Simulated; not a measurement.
# NiH2O2 (P-3m1): equation of state

The task here is to estimate one member of a computed series from the others.

Method: DFT PBE, scalar-relativistic, plane waves, PAW.

The runs add the D3(BJ) dispersion term to the functional named. Spin polarisation is switched off on purpose; where the compound carries moments, volume, stiffness and gap are then not the real material's.

## The system as given

It takes space group P-3m1 (No. 164, trigonal). Conventional cell: a = 3.198 Å, b = 3.198 Å, c = 4.340 Å, α = 90.00°, β = 90.00°, γ = 120.00°. Around Ni (site symmetry -3m) lie 6 O at 2.07 Å. H (site symmetry 3m) is surrounded by 1 O at 0.98 Å. O (site symmetry 3m) has 1 H at 0.98 Å as nearest neighbours.

Coordinates:

```
CELL_PARAMETERS angstrom
3.19765 0.00000 0.00000
-1.59882 2.76924 0.00000
0.00000 0.00000 4.34000
ATOMIC_POSITIONS crystal
Ni 0.00000 0.00000 0.00000
H 0.33333 0.66667 0.43941
H 0.66667 0.33333 0.56059
O 0.33333 0.66667 0.21338
O 0.66667 0.33333 0.78662
```

An earlier run at PBE left this cell at 7.686 Å³/atom and -0.01 GPa (10×10×6 mesh).

Volume factors to run: 0.980, 1.020, 0.960, 1.040.

Set-up of the first run:

input.yaml reads:

```yaml
crystal:
  lattice:
    - [3.1761858584, 0.0, 0.0]
    - [-1.5880929292, 2.7506576405, 0.0]
    - [0.0, 0.0, 4.3108677862]
  atoms:
    - { symbol: Ni, position: [0.0, 0.0, 0.0] }
    - { symbol: H, position: [0.3333333333, 0.6666666667, 0.439406977] }
    - { symbol: H, position: [0.6666666667, 0.3333333333, 0.560593023] }
    - { symbol: O, position: [0.3333333333, 0.6666666667, 0.21338398] }
    - { symbol: O, position: [0.6666666667, 0.3333333333, 0.78661602] }
basis:
  ecutwfc: 420
  ecutrho_ratio: 4
kpoints:
  mp_grid: { grid: [10, 10, 6] }
hamiltonian:
  xc: pbe
  dispersion: d3bj
scf:
  occupations: { method: gaussian, width: 0.05 }
output:
  forces: true
  stress: true
  eigenvalues: true
relax:
  f_tol: 0.01
  max_steps: 40
  cell: { stress_tol: 0.1, fix: [volume] }
```

The run is started by

```console
dft run input.yaml --threads 1 --pin off --max-ram 2560MiB --backend cpu --events-out ev --progress --plain --runs-dir out
```

Among the steps run: Scaling the volume by 0.980; Volume × 1.020; Scaling the volume by 0.960; Volume × 1.040.

One table of the session follows, with a row left open; its other results are not shown here.

It belongs to the step «The fit». 

| volume (Å³/atom) | energy (meV/atom) | pressure (GPa) |
| --- | --- | --- |
| 7.379 | 2.13 | 2.41 |
| 7.532 | 0.49 | 1.09 |
| 7.686 | 0.00 | -0.01 |
| 7.840 | ? | ? |
| 7.994 | 1.73 | -1.55 |

Estimate the missing values for volume (Å³/atom) = 7.840.

Worked estimate for «energy (meV/atom)». A straight line through the neighbours (7.686, 0.00) and (7.994, 1.73) gives 0.00 + (1.73 − 0.00) × (7.840 − 7.686) / (7.994 − 7.686) = 0.86; a parabola fitted to 3 rows on both sides gives 0.41.

As computed: energy (meV/atom): 0.45; pressure (GPa): -0.90. In «energy (meV/atom)» the line misses by +0.41 and the parabola by -0.04.

Limits of these values: Warnings in the runs' records: dispersion switch in reach, relaxed geometry near dispersion switch.

Timing: 5 of the runs behind this (inputs of 5 atoms) took 26 s to 2 min of wall time each (median 37 s), on one thread of Arm Neoverse N1. The hosts were shared with other jobs. The program was a development build.
